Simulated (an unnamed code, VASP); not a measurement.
# InAs: VASP beside the unnamed code

One calculation is typed for both programs; each brings its own data sets. How far apart do they land? Of the first pair: The structure shown is the end of the unnamed-code relaxation below.

Method: plane waves, with VASP 6.6.1 beside it; PBEsol, in the unnamed code.

## (1) Starting point

The structure is tetragonal, space group I-4m2 (No. 119). Conventional cell: a = 4.274 Å, b = 4.274 Å, c = 6.209 Å, α = 90.00°, β = 90.00°, γ = 90.00°. Nearest to As lie 4 In at 2.64 Å. Nearest to In lie 4 As at 2.64 Å. Farther neighbours are not listed.

## (2) the unnamed code: relaxation, PBEsol

The unnamed code runs on its PAW soft_1 files.

This run makes the geometry at which the two programs are then compared.

The input, input.yaml:

```yaml
crystal:
  lattice:
    - [0.0, 3.0328871047, 3.1045390534]
    - [3.0328871047, 0.0, 3.1045390534]
    - [3.0328871047, 3.0328871047, 0.0]
  atoms:
    - { symbol: As, position: [0.7499835654, 0.7499835654, 0.7499908726] }
    - { symbol: In, position: [1.64346e-05, 1.64346e-05, 9.1274e-06] }
  conventional_axes: [[-1, 1, 1], [1, -1, 1], [1, 1, -1]]
kpoints:
  mp_grid: { grid: [12, 12, 12], shift: [0.5, 0.5, 0.5] }
hamiltonian:
  xc: pbesol
  pseudopotentials: { kind: paw, paw: { folder: soft_1 }, xc_functional: pbe }
scf:
  occupations: { method: gaussian, width: 0.015 }
output:
  forces: true
  stress: true
  eigenvalues: true
relax:
  adjacent_minimum: "off"
  f_tol: 0.001
  max_steps: 60
  cell: { stress_tol: 0.01, fix: [c, angles] }
```

Launch:

```console
$ dft run input.yaml --threads 4 --pin off --max-ram 10240MiB --backend cpu --events-out ev --progress --plain --runs-dir out
```

Numbers of over 12 decimals in the logs are rounded to 6 here.

The program printed:

```text
Engine: dft, aarch64-unknown-linux-gnu
Pseudopotentials: kind: paw
Pseudopotential: As, paw, valence charge 15, recommended cutoff 420 eV (normal), soft_1/As.paw
Pseudopotential: In, paw, valence charge 13, recommended cutoff 420 eV (normal), soft_1/In.paw
Functional definition: PBEsol
  exchange = pbesol_x
  correlation = pbesol_c
Crystal: 2 atoms, lattice volume = 57.114 Å³
Basis set: ecut = 420 eV, 1107 PW (Γ), exchange–correlation on 60×60×60 points (8 copies of the dense FFT grid, shifted against one another)
Bands: 18, of which v1, the nominal top of the filled ones, is band 14 counted from 1 (13 counted from 0)
Symmetry: 2 space group operations
Space group: Cm (ITA 8), of the structure as read, at distance tolerance 3.9e-5 Å
k-points: 468 of 1728 (time reversal used)
Non-local potential: As, projectors of the file, l = 0: 2, l = 1: 2, l = 2: 3, l = 3: 1
Non-local potential: In, projectors of the file, l = 0: 2, l = 1: 2, l = 2: 2, l = 3: 1
PAW form: soft (Blöchl's): semilocal exchange-correlation on the pseudo side does not see the compensation charge
PAW frozen core: As, regenerated for the run's functional, and the local potential with it (the file was generated under x = pbe(κ = 0.804, μ = 0.219515), c = pbe(β = 0.066725))
PAW frozen core: In, regenerated for the run's functional, and the local potential with it (the file was generated under x = pbe(κ = 0.804, μ = 0.219515), c = pbe(β = 0.066725))
PAW one-centre angular grid: As, 590 points (default); XC on 64 Gauss nodes
PAW one-centre angular grid: In, 590 points (default); XC on 64 Gauss nodes
Initial density: superposition of atomic densities (chi_scale 0.1, normalization cell, long waves kept (reshape's long-wave potential 0.00 eV rms))
Initial wavefunctions: pseudopotential atomic-orbital guess
Functional: x = pbesol(κ = 0.804, μ = 0.123457), c = pbesol(β = 0.046)
SCF iter   1: F=—  HF=-10338.980437 eV  |F-HF|=—  |Δ(HF+E_count)|=         —  Δρ=2.77e-2  dr2=3.50e-1  ethr=3.10e-3  ⟨swp⟩=6.0  Hψ=42130  notcnv=0
preconditioner: auto → none  [insulator: Δε(μ)=0.329 eV  Ē_g=14.540 eV  σ=0.015 eV  W_gap=1.00  n_scr=14 (ndim 8)  ℏωp=20.8 eV  f_vac=0.013  D(μ)=0.00/eV (n_scr^D=0)  ε∞_Penn≈3.1]
SCF iter   2: F=—  HF=-10338.906178 eV  |F-HF|=—  |Δ(HF+E_count)|=   7.43e-2  Δρ=1.26e-2  dr2=6.57e-2  ethr=1.25e-3  ⟨swp⟩=2.0  Hψ=14040  notcnv=0
SCF iter   3: F=—  HF=-10338.894695 eV  |F-HF|=—  |Δ(HF+E_count)|=   1.15e-2  Δρ=1.84e-3  dr2=4.54e-3  ethr=2.35e-4  ⟨swp⟩=2.0  Hψ=12170  notcnv=0
SCF iter   4: F=—  HF=-10338.893036 eV  |F-HF|=—  |Δ(HF+E_count)|=   1.66e-3  Δρ=5.90e-4  dr2=1.13e-4  ethr=1.62e-5  ⟨swp⟩=2.9  Hψ=17535  notcnv=0
SCF iter   5: F=—  HF=-10338.893043 eV  |F-HF|=—  |Δ(HF+E_count)|=   7.08e-6  Δρ=1.98e-4  dr2=8.37e-6  ethr=4.05e-7  ⟨swp⟩=2.0  Hψ=16669  notcnv=0
SCF iter   6: F=—  HF=-10338.893051 eV  |F-HF|=—  |Δ(HF+E_count)|=   8.08e-6  Δρ=1.63e-5  dr2=7.35e-8  ethr=3.57e-10  ⟨swp⟩=4.6  Hψ=40453  notcnv=0
SCF iter   7: F=-10338.893051 eV  HF=-10338.893051 eV  |F-HF|=3.52e-9  |Δ(HF+E_count)|=   8.11e-8  Δρ=2.37e-6  dr2=2.90e-9  ethr=2.62e-10  ⟨swp⟩=2.0  Hψ=29348  notcnv=0
SCF 1 converged in 7 iterations: F = -10338.893051 eV  dr2 = 2.90e-9
  greatest PAW one-centre occupation: 0.999 electrons in one spin orbital (limit 2), on the As atom at site 0 (counted from 0), in its partial waves of l = 2
relax step   1: F+E_penalty+E_count = -10338.89305110 eV  Δ(F+E_penalty+E_count) = +0.000e0 eV  max|allowed force component| = 2.537e-4 eV/Å  Δτ_max = 0.0000 Å  P = -0.697 GPa  Ω = 57.114 Å³  fix = [c, alpha, beta, gamma]  reactions: c -1.264 GPa; alpha +0.005, beta +0.005, gamma +0.008 GPa/rad  (7 SCF iters, dr2 threshold 1.00e-7 eV, accepted)
[...]
relax step   2: F+E_penalty+E_count = -10338.89359240 eV  Δ(F+E_penalty+E_count) = -5.413e-4 eV  max|allowed force component| = 1.427e-4 eV/Å  Δτ_max = 0.0000 Å  P = -0.224 GPa  Ω = 56.607 Å³  energy of the carried Pulay correction = +6.490e-5 eV  fix = [c, alpha, beta, gamma]  reactions: c -0.903 GPa; alpha +0.005, beta +0.005, gamma +0.009 GPa/rad  (4 SCF iters, dr2 threshold 2.00e-7 eV, accepted)
[...]
relax step   3: F+E_penalty+E_count = -10338.89361750 eV  Δ(F+E_penalty+E_count) = -2.510e-5 eV  max|allowed force component| = 6.353e-6 eV/Å  Δτ_max = 0.0000 Å  P = -0.329 GPa  Ω = 56.718 Å³  energy of the carried Pulay correction = +5.067e-5 eV  fix = [c, alpha, beta, gamma]  reactions: c -0.984 GPa; alpha +0.005, beta +0.005, gamma +0.009 GPa/rad  (4 SCF iters, dr2 threshold 3.38e-8 eV, accepted)
[...]
relax step   4: F+E_penalty+E_count = -10338.89356776 eV  Δ(F+E_penalty+E_count) = +4.974e-5 eV  max|allowed force component| = 6.642e-6 eV/Å  Δτ_max = 0.0000 Å  P = -0.330 GPa  Ω = 56.718 Å³  fix = [c, alpha, beta, gamma]  reactions: c -0.984 GPa; alpha +0.005, beta +0.005, gamma +0.009 GPa/rad  stress off target by 2.30e-3 GPa on what of the cell is left free  SCF on the basis re-selected at this cell (its energy is not comparable with the rows above)  (6 SCF iters)
basis re-selected at this cell: Δ(F+E_penalty+E_count) = +4.974e-5 eV, ΔP = -0.000 GPa vs the last step (what re-selecting the basis moved, of the pressure what is left beyond the Pulay correction that the steps carried, after the strain that the cell walked since its last selection, with what the two solves' SCF thresholds leave and, on support functions, any second-order correction that the steps lacked; it is no m [...]
SCF converged after 6 iterations
Free energy (F): -10338.893568 eV
Harris-Foulkes:  -10338.893568 eV  (|F-HF|=0.00e0)
Internal energy: -10338.893568 eV  (E = F + TS)
E sigma→0 (E₀):  -10338.893568 eV
Fermi energy:    7.373586 eV
--- Per-component energies (eV) ---
  E_band       = -328.604052
  E_kinetic    = 316.409482
  E_local      = -3513.037698  (includes V_loc(G=0)·N_el)
  E_nonlocal   = -63.455807
  E_hartree    = 1742.763246
  E_xc         = -211.298058
  E_vxc        = -162.902090  (∫ρ·V_xc dr)
  E_paw        = -6109.520220  (= ΣΔE_a)
  E_vpaw       = -391.144575  (= ΣTr[D̂ρ^β])
  E_aug_tail   = 0.000148  (compensation charges beyond the density's cutoff)
  E_ewald      = -2501.956995
  E_core_change = 1.202334  (= ΣΔE_core)
  E_smearing   = -0.000000  (= −TS)
  E_closure    = -0.000000  (closes the sum)
  Σ components = -10338.893568   (vs F -10338.893568, Δ=0.00e0)
--- Forces (eV/Å), atoms counted from 1 ---
  atom   1  As    -0.00000387    -0.00000387    -0.00000664
  atom   2  In     0.00000387     0.00000387     0.00000664
  max |Σ_I F_I| component: 1.15e-9 eV/Å
--- Stress (GPa, compression-positive) ---
       -0.002298      -0.008733      -0.005040
       -0.008733      -0.002298      -0.005040
       -0.005040      -0.005040      -0.984018
  P = ⅓ Tr σ = -0.3295 GPa (-3.295 kbar)
--- Band table (eV; the first three rows and the last of 468) ---
  k-point 0: bands = [... 10 lower, -4.5078, 6.4041, 7.1280, 7.2233, 7.5239, 11.0393, 11.0792, 11.1304]
  k-point 1: bands = [... 10 lower, -4.4141, 5.5813, 6.8483, 7.1821, 8.1298, 10.9449, 11.1677, 11.4991]
  k-point 2: bands = [... 10 lower, -4.1922, 4.4389, 6.5656, 6.9998, 8.4623, 11.2178, 11.4513, 11.9408]
  k-point 467: bands = [... 10 lower, -3.0853, 1.5652, 5.7406, 6.1336, 8.5439, 11.6335, 11.9874, 14.0886]
--- Relaxed structure (3 steps of the walk, 3 accepted, 1 SCFs on fresh bases) ---
  F+E_penalty+E_count = -10338.89356776 eV   max|allowed force component| = 6.642e-6 eV/Å   (the final SCF, on the basis selected at the relaxed cell)
  cell:  # Å, volume = 56.7176 Å³
    - [0, 3.022354, 3.1045390534]
    - [3.022354, 0, 3.1045390534]
    - [3.022354, 3.022354, 0]
  atoms:
    - { symbol: As, position: [0.749981, 0.749981, 0.749996] }
    - { symbol: In, position: [1.877864836725307e-5, 1.877864836725307e-5, 3.671575015686805e-6] }
```

Wall time 48 s (4 threads of Arm Neoverse V1, shared host); peak memory 0.8 GiB.

Reading the cycles: dr2 is the Hartree energy of the density residual (eV), the measure of convergence; HF is the Harris–Foulkes estimate of the energy, which meets the free energy F at convergence.

(Continued in part 2 of 5.)

[Lines on the potential files, build, host, timing and source positions are cut from VASP's logs without a mark.]

[Logs are printed without paths, hosts, clocks, repeated set-up lines and the standing remarks that a program may print on its own settings, such as how far it seeks lower states.]

[Hosts, paths, dates, database ids (printed as entryN), source tags and the programs' standing remarks are cut or masked in the printed files.]

[VASP runs that did not converge can be left out without a line of their own.]
